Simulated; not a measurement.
Crystal: InAs.

```xyz
4
Lattice="4.3114 0.0000 0.0000 -2.1557 3.7338 0.0000 0.0000 0.0000 7.0888" Properties=species:S:1:pos:R:3 pbc="T T T"
In    0.0000    2.4892    0.0042
In    2.1557    1.2446    3.5486
As    0.0000    2.4892    2.6577
As    2.1557    1.2446    6.2021
```

Measurements of this composition are mostly on another form, of space group No. 216.

| Item | Value |
| --- | --- |
| Program | unnamed code |
| Task | relaxation of cell and atoms |
| Functional | HF |
| Potentials or basis | built-in PAW |
| Cutoff | 420 eV (not typed: the program's choice for these potentials) |
| k mesh | 4 × 4 × 2 |
| Occupations | fermi-dirac, width 0.05 eV |
| Spin | no spin polarisation |

At the start: volume 28.53 Å³/atom.

Problem. How do energy, volume and symmetry change on relaxing?

Solution. It ends after 5 steps and the volume is 29.48 Å³/atom (+3.3 %); space group P6_3mc (No. 186, to 0.05 Å).

The path:
| step | energy change (eV) | largest force (eV/Å) | volume (Å³) |
| --- | --- | --- | --- |
| 1 | 0.0000 | 0.0100 | 114.11 |
| 2 | -0.0037 | 0.0270 | 121.35 |
| 3 | -0.0249 | 0.0072 | 118.11 |
| 4 | -0.0250 | 0.0015 | 117.90 |
| 5 | -0.0266 | 0.0014 | 117.90 |

Final structure:
```
In As
1.0
     4.36629    0.00000    0.00000
    -2.18314    3.78132    0.00000
     0.00000    0.00000    7.14107
In As
2 2
Direct
  0.33333 0.66667 0.00023
  0.66667 0.33333 0.50023
  0.33333 0.66667 0.37527
  0.66667 0.33333 0.87527
```

Caveat: the k mesh is coarse (spacing up to 0.44 Å⁻¹), so the values aren't converged, least of all with exact exchange; the plane-wave basis is chosen anew once the cell has moved, so the energies of steps on either side of that aren't comparable; the PAW data sets come from PBE, with cores solved anew for the run's functional, which leaves a small shift of forces and pressure.

Cost: the HF cell relaxation behind this (4 atoms in its input) took 2.7 min of wall time on 2 threads of Arm Neoverse V1, with a peak memory of 1.2 GiB. Launch command: `dft run input.yaml --threads 2 --pin off --max-ram 5632MiB --backend cpu --events-out ev --progress --plain --runs-dir out`. The host was shared, and the program was a development build.
